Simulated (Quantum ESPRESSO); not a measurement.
The system is Ge2Mo.

```
Mo Ge
1.0
    -1.66010    1.66010    4.09319
     1.66010   -1.66010    4.09319
     1.66010    1.66010   -4.09319
Mo Ge
1 2
Direct
  0.00000 0.00000 0.00000
  0.33833 0.33833 0.00000
  0.66167 0.66167 0.00000
```

The cell comes from a database or a generator and needn't be the stable form of this composition.

* Program: Quantum ESPRESSO 7.5
* Task: relaxation of cell and atoms
* Functional: PBEsol
* Dispersion: D3(BJ)
* Potentials or basis: GBRV 1.5 PBEsol
* Cutoff: 612 eV
* Density cutoff: 4898 eV
* k mesh: 6 × 6 × 6
* Occupations: fermi-dirac, width 0.05 eV
* Spin: no spin polarisation

At the start: pressure -7.3 GPa; volume 15.04 Å³/atom.

Problem. How do energy, volume and symmetry change on relaxing?

Solution. Over 18 steps the energy falls by 14.1 meV/atom and the volume is 14.42 Å³/atom (-4.1 %); space group I4/mmm (No. 139, to 0.05 Å).

The path:
```tsv
step	energy change (eV)	largest force (eV/Å)	pressure (GPa)	volume (Å³)
1	0.0000	0.0708	-7.32	45.12
2	-0.0128	0.0754	-6.20	44.81
3	-0.0304	0.0799	-4.06	44.25
4	-0.0415	0.0746	-1.09	43.53
5	-0.0382	0.0352	2.20	42.80
6	-0.0385	0.0317	2.10	42.82
7	-0.0392	0.0251	1.91	42.86
8	-0.0400	0.0155	1.61	42.92
9	-0.0408	0.0043	1.24	42.99
10	-0.0415	0.0075	0.83	43.08
11	-0.0420	0.0184	0.39	43.18
12	-0.0424	0.0260	-0.06	43.27
13	-0.0424	0.0257	-0.06	43.27
14	-0.0424	0.0250	-0.06	43.27
15	-0.0424	0.0240	-0.06	43.27
16	-0.0424	0.0228	-0.06	43.27
17	-0.0424	0.0210	-0.05	43.27
18	-0.0424	0.0191	-0.04	43.27
```

Final structure:
```yaml
crystal:
  lattice:
    - [4.66720, 0.01432, 0.00000]
    - [2.36888, 4.02137, 0.00000]
    - [-3.51804, -2.01784, 2.30969]
  atoms:
    - { symbol: Mo, position: [0.00000, 0.00000, 0.00000] }
    - { symbol: Ge, position: [0.33719, 0.33719, 0.00000] }
    - { symbol: Ge, position: [0.66281, 0.66281, 0.00000] }
```

Caveat: the k mesh is coarse (spacing up to 0.45 Å⁻¹), so the values aren't converged; pairwise dispersion overbinds metals, which lowers pressure and volume.

Timing: the PBEsol+D3(BJ) cell relaxation behind this (3 atoms in its input) took 13 min of wall time on 2 MPI ranks of Arm Neoverse V2. The host was shared, so the time is rough.
